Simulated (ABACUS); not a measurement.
SnS:

```xyz
2
Lattice="0.0000 2.9000 2.9000 2.9000 0.0000 2.9000 2.9000 2.9000 0.0000" Properties=species:S:1:pos:R:3 pbc="T T T"
Sn    2.9000    2.9000    2.9000
S     0.0000    0.0000    0.0000
```

Measurements of this composition are mostly on another form, of space group No. 62.

| Property | Result |
| --- | --- |
| Program | ABACUS 3.10.1 |
| Task | single point |
| Functional | PBE |
| Potentials or basis | PseudoDojo NC SR 0.4.1 PBE standard |
| Cutoff | 1361 eV |
| Density cutoff | 5442 eV |
| Basis | DZP LCAO (the cutoffs set its grid) |
| k mesh | 8 × 8 × 8 |
| Occupations | fermi-dirac, width 0.05 eV |
| Spin | no spin polarisation |

On this cell: pressure 2.3 GPa; largest force zero by symmetry; band gap on the k mesh 0.40 eV, direct.

The same run follows on a disturbed copy (atoms moved at random, drawn with an rms of 0.05 Å):

```
CELL_PARAMETERS angstrom
0.00000 2.90000 2.90000
2.90000 0.00000 2.90000
2.90000 2.90000 0.00000
ATOMIC_POSITIONS crystal
Sn 0.50717 0.50291 0.49969
S 0.99627 0.01187 0.99932
```

Problem. What changes?

Solution. The energy moves by +0.3 meV/atom; pressure 2.4 GPa; largest force 0.024 eV/Å; band gap on the k mesh 0.40 eV, direct.

Forces on the atoms (eV/Å):
```
Sn   0.015 -0.019 -0.003
S   -0.015  0.019  0.003
```

Caveats: the atomic orbitals were generated for these runs and aren't a published set; spin-orbit coupling is left out, which moves the levels of the heavy elements; the basis of atomic orbitals isn't converged, which shifts pressures, moduli and gaps.

A k mesh can miss the band edges.

Of two timed runs behind this (PBE single point; inputs of 2 atoms), the shorter needed 4.2 s of wall time and the longer 7.9 s, on 4 MPI ranks of AMD EPYC 7B13 (Zen 3). Launch command: `OMP_NUM_THREADS=1 mpirun -np 4 abacus > log`. The hosts were shared with other jobs.
